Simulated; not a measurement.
Where the states of Cs2O lie

```yaml
crystal:
  lattice:
    - [2.12800, 1.22860, 6.33000]
    - [-2.12800, 1.22860, 6.33000]
    - [0.00000, -2.45720, 6.33000]
  atoms:
    - { symbol: Cs, position: [0.25600, 0.25600, 0.25600] }
    - { symbol: Cs, position: [0.74400, 0.74400, 0.74400] }
    - { symbol: O, position: [0.00000, 0.00000, 0.00000] }
```

The cell is COD entry 9009127, as deposited and not checked against the literature; nothing was relaxed.

No spin–orbit coupling, which matters for the heavy atoms here.

All numbers below come from DFT, LDA, all-electron LAPW, scalar-relativistic.

Sampling and basis: a Γ-centred 8×8×8 k mesh, Fermi–Dirac smearing of 0.03 eV, basis error target 1 meV/atom, no spin polarisation.

States per eV and cell, averaged over 0.6 eV, from -1.1 to 3.5 eV, with energies (bin centres) from the valence-band top; empty bins are left out. The partial columns, the largest 3 alone, are projections on Löwdin-orthogonalised atomic shells (those that the program's projection atoms carry: the occupied ones and, for some elements, an empty d or f shell; other empty shells have no column), summed over atoms of an element. Weights on diffuse s and p shells depend on that basis and aren't pure angular character.

```json
{"E (eV)": "-0.9", "total": "2.06", "O 2p": "1.65", "Cs 6s": "0.25", "Cs 5p": "0.03"}
{"E (eV)": "-0.3", "total": "7.94", "O 2p": "6.92", "Cs 6s": "0.26", "Cs 5p": "0.25"}
{"E (eV)": "0.9", "total": "0.01", "O 2p": "0.00", "Cs 6s": "0.01", "Cs 5p": "0.00"}
{"E (eV)": "1.5", "total": "0.18", "O 2p": "0.02", "Cs 6s": "0.11", "Cs 5p": "0.01"}
{"E (eV)": "2.1", "total": "1.01", "O 2p": "0.10", "Cs 6s": "0.62", "Cs 5p": "0.07"}
{"E (eV)": "2.7", "total": "2.82", "O 2p": "0.14", "Cs 6s": "1.05", "Cs 5p": "0.08"}
{"E (eV)": "3.3", "total": "3.78", "O 2p": "0.16", "Cs 6s": "0.93", "Cs 5p": "0.03"}
```

Question: Which of the resolved shells contributes most in the top eV of the valence band?

Answer: O 2p, with 86 % of all states there; Cs 6s follows with 5 %.

Cost: the run behind this (3 atoms in its input) took 67 s of wall time on one thread of Arm Neoverse V1, with a peak memory of 0.44 GiB. Command: `dft run input.yaml --threads 1 --pin off --max-ram 4096MiB --backend cpu --events-out ev --progress --plain --runs-dir out`. The host was shared, and the program was a development build.
